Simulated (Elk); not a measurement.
# Turning relativity up and down in ZrHg$_{3}$

```
CELL_PARAMETERS angstrom
4.36520 0.00000 0.00000
0.00000 4.36520 0.00000
0.00000 0.00000 4.36520
ATOMIC_POSITIONS crystal
Zr 0.00000 0.00000 0.00000
Hg 0.00000 0.50000 0.50000
Hg 0.50000 0.00000 0.50000
Hg 0.50000 0.50000 0.00000
```

The cell is entry 1522700 of the Crystallography Open Database, unrelaxed.

All numbers are PBE results (scalar-relativistic) from Elk 11.2.3 (with local patches), with a Γ-centred 6×6×6 k mesh, Fermi–Dirac smearing of 0.054 eV, R·Kmax = 7.5, lmax = 8, sphere radii Zr 2.57, Hg 2.77 bohr, no spin polarisation. Methods: all-electron APW+lo with Dirac cores.

Spin–orbit coupling is left out of the bands (the Dirac cores keep it), which matters for the heavy atoms. Elk's basis wasn't converged run by run.

The speed of light is multiplied by the factor in the first column at a fixed cell: 100 is the non-relativistic limit, and factors under 1 make relativity stronger than in nature. Core levels are depths below the Fermi level (valence top where gapped); d and s states are counted within 12 eV under the Fermi level.

```csv
c/c0,"N(EF), interpolated DOS (states/eV/atom)",Hg 5s (eV),Hg 4p splitting (eV),centre of filled d (eV),filled s in the sphere (e),"sphere electrons − Z, Hg"
0.8,0.85,137.7,196.96,-5.72,1.26,-0.821
1,0.75,115.2,104.20,-6.96,0.95,-0.950
1.3,0.72,103.1,54.77,-7.74,0.80,?
3,0.71,91.9,9.08,-8.60,0.68,-1.075
100,0.72,89.6,0.01,-8.79,0.66,-1.087
```

Problem. Fill in "sphere electrons − Z, Hg" for the row "1.3".

Solution. -1.017.

Problem. How does the Hg 4p splitting scale with c?

Solution. From c/c0 = 0.8 to 3 it falls from 196.96 to 9.08 eV, a power of c^-2.33. First-order theory gives c^−2; the excess comes from higher orders in (Z/c)², which pull the p1/2 state in.

Cost: 5 timed runs behind this (inputs of 4 atoms) took 66 to 73 s of wall time each (median 68 s), on one thread of Arm Neoverse N1. Launch command: `OMP_NUM_THREADS=1 elk`. The hosts were shared, so the times are rough.
